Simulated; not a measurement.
# ZrSeS (P3m1): notebook, part 2 of 2

## 3. Relaxation of cell and atoms, PBEsol+U

Contents of input.yaml:

```yaml
crystal:
  lattice:
    - [3.7500238339, 0.0, 0.0]
    - [-1.8750119169, 3.2476159049, 0.0]
    - [0.0, 0.0, 6.2348208942]
  atoms:
    - { symbol: Zr, position: [0.0, 0.0, 0.01250955] }
    - { symbol: Se, position: [0.6666666667, 0.3333333333, 0.75337843] }
    - { symbol: S, position: [0.3333333333, 0.6666666667, 0.23411203] }
hamiltonian:
  xc: pbesol
  pseudopotentials: { kind: paw }
  hubbard: { sites: [{ species: Zr, l: d, u_eff: 2.0 }] }
kpoints:
  mp_grid: { grid: [8, 8, 5] }
scf:
  occupations: { method: fermi_dirac, width: 0.05 }
output:
  forces: true
  stress: true
  eigenvalues: true
  write_density: true
  write_potential: true
  elf: true
  volumetric_format: npy
relax:
  f_tol: 0.01
  max_steps: 40
  cell: { stress_tol: 0.05 }
```

Potentials or basis: built-in PAW.

Started as:

```sh
> dft run input.yaml --threads 2 --pin off --max-ram 5632MiB --backend cpu --events-out ev --progress --plain --runs-dir out
```

It took 2.1 min on 2 threads of Intel Xeon at 2.50GHz (Skylake/Cascade Lake), shared host; peak memory 0.5 GiB.

The run converged. Its results:

```
Free energy                            : -10440.2193 eV
Relaxed volume                         : 24.28 Å³/atom
Relaxed cell                           : a = 3.725 Å, b = 3.725 Å, c = 6.064 Å, α = 90.00°, β = 90.00°, γ = 120.00°
Space group after relaxing (to 0.05 Å) : P3m1 (No. 156)
Energy gained by relaxing              : 2.1 meV/atom
Ionic steps                            : 7
Pressure after relaxing                : 0.0 GPa
Largest force after relaxing           : 0.004 eV/Å
Band gap on the k mesh                 : 0.83 eV, indirect (least direct gap 1.49 eV)
```

Forces on the atoms (eV/Å):
```
Zr   0.000  0.000 -0.004
Se   0.000  0.000  0.002
S    0.000  0.000  0.002
```

The path:
```tsv
step	energy change (eV)	largest force (eV/Å)	volume (Å³)
1	0.0000	0.0399	75.93
2	-0.0020	0.0541	73.10
3	-0.0053	0.0332	73.87
4	-0.0060	0.0147	73.54
5	-0.0064	0.0132	72.89
6	-0.0065	0.0041	72.85
7	-0.0062	0.0041	72.85
```

Final structure:
```
Zr Se S
1.0
     3.72459    0.00000    0.00000
    -1.86229    3.22559    0.00000
     0.00000    0.00000    6.06414
Zr Se S
1 1 1
Direct
  0.00000 0.00000 0.01295
  0.66667 0.33333 0.74509
  0.33333 0.66667 0.24196
```

Levels at points of the mesh, in eV from the valence-band top:
```
            k point  band 14  band 15  band 16  band 17  band 18  band 19  band 20  band 21
 (0.00, 0.00, 0.00)    -2.92    -0.12     0.00     0.00     1.49     1.49     2.09     4.52
(0.00, -0.50, 0.00)    -2.68    -2.66    -2.04    -1.24     0.97     3.06     3.34     5.10
```

Eigenvalues of the final occupation matrices:
```
  site  spin  trace               eigenvalues
site 1     1   1.31  0.18 0.19 0.19 0.37 0.37
```

Caveat: odd divisions of the mesh miss points on the zone boundary, where band edges often lie, so the gap on the mesh can be too wide; the plane-wave basis is chosen anew once the cell has moved, so the energies of steps on either side of that aren't comparable; this functional lacks dispersion, which binds the layers, so the pressure and a relaxed spacing across them are unreliable; the PAW data sets come from PBE, with cores solved anew for the run's functional, which leaves a small shift of forces and pressure.

## 4. Relaxation of cell and atoms, PBEsol+U

input.yaml, as its differences from that of step 3:

```diff
@@ -12,3 +12,3 @@
   pseudopotentials: { kind: paw }
-  hubbard: { sites: [{ species: Zr, l: d, u_eff: 2.0 }] }
+  hubbard: { sites: [{ species: Zr, l: d, u_eff: 3.0 }] }
 kpoints:
@@ -21,6 +21,2 @@
   eigenvalues: true
-  write_density: true
-  write_potential: true
-  elf: true
-  volumetric_format: npy
 relax:
```

Started as:

```sh
> dft run input.yaml --threads 2 --pin off --max-ram 5632MiB --backend cpu --events-out ev --progress --plain --runs-dir out
```

Run time: 64 s. Hardware: 2 threads of Intel Xeon at 2.50GHz (Skylake/Cascade Lake), shared host; peak memory 0.5 GiB.

The run converged. Its results:

```
Free energy                            : -10439.3098 eV
Relaxed volume                         : 24.67 Å³/atom
Relaxed cell                           : a = 3.750 Å, b = 3.750 Å, c = 6.075 Å, α = 90.00°, β = 90.00°, γ = 120.00°
Space group after relaxing (to 0.05 Å) : P3m1 (No. 156)
Energy gained by relaxing              : 0.8 meV/atom
Ionic steps                            : 5
Pressure after relaxing                : 0.0 GPa
Band gap on the k mesh                 : 1.09 eV, indirect (least direct gap 1.70 eV)
```

Forces on the atoms (eV/Å):
```
Zr   0.000  0.000  0.001
Se   0.000  0.000 -0.002
S    0.000  0.000  0.001
```

The path:
```tsv
step	energy change (eV)	largest force (eV/Å)	volume (Å³)
1	0.0000	0.0374	75.93
2	-0.0008	0.0895	75.05
3	-0.0018	0.0405	74.81
4	-0.0025	0.0026	74.00
5	-0.0023	0.0025	74.00
```

Final structure:
```
CELL_PARAMETERS angstrom
3.75026 0.00000 0.00000
-1.87513 3.24782 0.00000
0.00000 0.00000 6.07533
ATOMIC_POSITIONS crystal
Zr 0.00000 0.00000 0.01276
Se 0.66667 0.33333 0.74666
S 0.33333 0.66667 0.24058
```

Levels at points of the mesh, in eV from the valence-band top:
```csv
k point,band 15,band 16,band 17,band 18,band 19,band 20
"(0.00, 0.00, 0.00)",-0.06,0.00,0.00,1.70,1.70,2.31
"(0.00, -0.50, 0.00)",-2.52,-1.96,-1.23,1.21,3.18,3.43
```

Eigenvalues of the final occupation matrices:
| site | spin | trace | eigenvalues |
| --- | --- | --- | --- |
| site 1 | 1 | 1.27 | 0.16 0.17 0.17 0.38 0.38 |

Caveat: odd divisions of the mesh miss points on the zone boundary, where band edges often lie, so the gap on the mesh can be too wide; the plane-wave basis is chosen anew once the cell has moved, so the energies of steps on either side of that aren't comparable; this functional lacks dispersion, which binds the layers, so the pressure and a relaxed spacing across them are unreliable; the PAW data sets come from PBE, with cores solved anew for the run's functional, which leaves a small shift of forces and pressure.

## 5. Relaxation of cell and atoms, PBEsol+U

input.yaml, as its differences from that of step 4:

```diff
@@ -12,3 +12,3 @@
   pseudopotentials: { kind: paw }
-  hubbard: { sites: [{ species: Zr, l: d, u_eff: 3.0 }] }
+  hubbard: { sites: [{ species: Zr, l: d, u_eff: 4.0 }] }
 kpoints:
```

Started as:

```sh
> dft run input.yaml --threads 2 --pin off --max-ram 5632MiB --backend cpu --events-out ev --progress --plain --runs-dir out
```

Run time: 87 s. Hardware: 2 threads of Intel Xeon at 2.50GHz (Skylake/Cascade Lake), shared host; peak memory 0.5 GiB.

It converged, with:

| Quantity | Value |
| --- | --- |
| Free energy | -10438.4317 eV |
| Relaxed volume | 25.11 Å³/atom |
| Relaxed cell | a = 3.777 Å, b = 3.777 Å, c = 6.098 Å, α = 90.00°, β = 90.00°, γ = 120.00° |
| Space group after relaxing (to 0.05 Å) | P3m1 (No. 156) |
| Energy gained by relaxing | 1.8 meV/atom |
| Ionic steps | 7 |
| Pressure after relaxing | 0.0 GPa |
| Band gap on the k mesh | 1.37 eV, indirect (least direct gap 1.95 eV) |

The path:
```csv
step,energy change (eV),largest force (eV/Å),volume (Å³)
1,0.0000,0.1210,75.93
2,-0.0021,0.1261,77.16
3,-0.0048,0.0040,76.35
4,-0.0052,0.0095,75.74
5,-0.0055,0.0095,75.31
6,-0.0055,0.0012,75.33
7,-0.0055,0.0013,75.33
```

Final structure:
```xyz
3
Lattice="3.7768 0.0000 0.0000 -1.8884 3.2708 0.0000 0.0000 0.0000 6.0976" Properties=species:S:1:pos:R:3 pbc="T T T"
Zr    0.0000    0.0000    0.0767
Se    1.8884    1.0903    4.5644
S     0.0000    2.1806    1.4566
```

Levels at points of the mesh, in eV from the valence-band top:
```
            k point  band 14  band 15  band 16  band 17  band 18  band 19  band 20  band 21
 (0.00, 0.00, 0.00)    -2.84    -0.02     0.00     0.00     1.95     1.95     2.54     4.54
(0.00, -0.50, 0.00)    -2.57    -2.38    -1.88    -1.22     1.47     3.34     3.55     5.00
```

Eigenvalues of the final occupation matrices:
```
  site  spin  trace               eigenvalues
site 1     1   1.22  0.15 0.16 0.16 0.38 0.38
```

Caveat: odd divisions of the mesh miss points on the zone boundary, where band edges often lie, so the gap on the mesh can be too wide; the plane-wave basis is chosen anew once the cell has moved, so the energies of steps on either side of that aren't comparable; this functional lacks dispersion, which binds the layers, so the pressure and a relaxed spacing across them are unreliable; the PAW data sets come from PBE, with cores solved anew for the run's functional, which leaves a small shift of forces and pressure.

## 6. Relaxation of cell and atoms, PBEsol+U

input.yaml, as its differences from that of step 5:

```diff
@@ -12,3 +12,3 @@
   pseudopotentials: { kind: paw }
-  hubbard: { sites: [{ species: Zr, l: d, u_eff: 4.0 }] }
+  hubbard: { sites: [{ species: Zr, l: d, u_eff: 5.0 }] }
 kpoints:
```

Potentials or basis: built-in PAW.

Started as:

```sh
> dft run input.yaml --threads 2 --pin off --max-ram 5632MiB --backend cpu --events-out ev --progress --plain --runs-dir out
```

Wall time 94 s (2 threads of Intel Xeon at 2.50GHz (Skylake/Cascade Lake), shared host); peak memory 0.5 GiB.

The run converged. Its results:

```
Free energy                            : -10437.5881 eV
Relaxed volume                         : 25.55 Å³/atom
Relaxed cell                           : a = 3.806 Å, b = 3.806 Å, c = 6.110 Å, α = 90.00°, β = 90.00°, γ = 120.00°
Space group after relaxing (to 0.05 Å) : P3m1 (No. 156)
Energy gained by relaxing              : 5.7 meV/atom
Ionic steps                            : 7
Pressure after relaxing                : 0.0 GPa
Band gap on the k mesh                 : 1.65 eV, indirect (least direct gap 2.18 eV)
```

The path:
```
step  energy change (eV)  largest force (eV/Å)  volume (Å³)
   1              0.0000                0.2109        75.93
   2             -0.0073                0.1648        79.39
   3             -0.0162                0.0017        77.66
   4             -0.0166                0.0052        77.23
   5             -0.0168                0.0114        76.62
   6             -0.0169                0.0017        76.64
   7             -0.0170                0.0018        76.64
```

Final structure:
```
Zr Se S
1.0
     3.80562    0.00000    0.00000
    -1.90281    3.29576    0.00000
     0.00000    0.00000    6.11018
Zr Se S
1 1 1
Direct
  0.00000 0.00000 0.01241
  0.66667 0.33333 0.75010
  0.33333 0.66667 0.23749
```

Levels at points of the mesh, in eV from the valence-band top:
| k point | band 13 | band 14 | band 15 | band 16 | band 17 | band 18 | band 19 | band 20 | band 21 |
| --- | --- | --- | --- | --- | --- | --- | --- | --- | --- |
| (0.00, 0.00, 0.00) | -2.84 | -2.84 | -0.05 | -0.05 | -0.01 | 2.18 | 2.18 | 2.76 | 4.50 |
| (0.00, -0.50, 0.00) | -2.83 | -2.56 | -2.28 | -1.84 | -1.26 | 1.72 | 3.47 | 3.66 | 4.90 |

Eigenvalues of the final occupation matrices:
```
  site  spin  trace               eigenvalues
site 1     1   1.17  0.13 0.14 0.14 0.38 0.38
```

Caveat: odd divisions of the mesh miss points on the zone boundary, where band edges often lie, so the gap on the mesh can be too wide; the plane-wave basis is chosen anew once the cell has moved, so the energies of steps on either side of that aren't comparable; this functional lacks dispersion, which binds the layers, so the pressure and a relaxed spacing across them are unreliable; the PAW data sets come from PBE, with cores solved anew for the run's functional, which leaves a small shift of forces and pressure. A k mesh can miss the band edges.

## 7. The runs side by side

```csv
U,gap on the mesh (eV),pressure (GPa),relaxed volume (Å³/atom)
Zr d U = 1 eV,0.61,0.0,23.90
Zr d U = 2 eV,0.83,0.0,24.28
Zr d U = 3 eV,1.09,0.0,24.67
Zr d U = 4 eV,1.37,0.0,25.11
Zr d U = 5 eV,1.65,0.0,25.55
```

Alike in all rows: task relaxation of cell and atoms; level PBEsol+U; potentials or basis built-in PAW; no spin polarisation; cell relaxed; k mesh 8 × 8 × 5; cutoff (eV) 420; smearing fermi-dirac 0.05 eV.

Caveats: odd divisions of the mesh miss points on the zone boundary, where band edges often lie, so the gap on the mesh can be too wide; the plane-wave basis is chosen anew once the cell has moved, so the energies of steps on either side of that aren't comparable; this functional lacks dispersion, which binds the layers, so the pressure and a relaxed spacing across them are unreliable; the PAW data sets come from PBE, with cores solved anew for the run's functional, which leaves a small shift of forces and pressure.

Total energies depend on the potentials used, so only differences within one code and one set of settings carry meaning.
